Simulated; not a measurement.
## ScAg: what symmetry allows forces and stress to be

```
CELL_PARAMETERS angstrom
3.41200 0.00000 0.00000
0.00000 3.41200 0.00000
0.00000 0.00000 3.41200
ATOMIC_POSITIONS crystal
Sc 0.50000 0.50000 0.50000
Ag 0.00000 0.02638 0.00000
```

Method: DFT PBE, scalar-relativistic, plane waves, PAW.

Cutoff 420 eV; k points 12×12×12 on the computed 2-atom cell (Γ-centred); Gaussian smearing, width 0.10 eV; no spin polarisation.

This distorted cell has space group P4mm, with 8 operations.

Question: Without a calculation: in which directions can each atom feel a force?

Answer: A force must be left unchanged by every operation that keeps its atom in place, so it lies in the space that those operations leave fixed. Atoms that the group maps onto each other feel forces of one size.
```tsv
atom	site symmetry	operations at the site	equivalent to atom	allowed force (Cartesian)
Sc1	4mm	8	1	along (0.00, 1.00, 0.00)
Ag2	4mm	8	2	along (0.00, 1.00, 0.00)
```

That leaves 2 independent force components of 6, tied by 1 condition that the forces sum to zero, so 1 remains. A relaxation in this cell that keeps the symmetry moves the atoms in these directions alone.

Question: And the stress tensor?

Answer: It must be invariant under the point group, which leaves 2 independent components: yz, xz, xy vanish; xx = zz.

Question: Do the computed values obey this?

Answer: Yes. Forces (eV/Å):
```
Sc1  0.000  0.291  0.000
Ag2  0.000 -0.291  0.000
```

Stress (GPa, compression positive, xx yy zz yz xz xy): 2.10 1.96 2.10 0.00 0.00 0.00. The program imposes the same operations on density, forces and stress, so this confirms the analysis and is no independent test of the calculation.

The PBE single point behind this (2 atoms in its input) took 26 s of wall time on one thread (processor not recorded). The command was `dft run input.yaml --threads 1 --pin off --max-ram 1331MiB --backend cpu --events-out ev --progress --plain --runs-dir out`. The program was a development build.
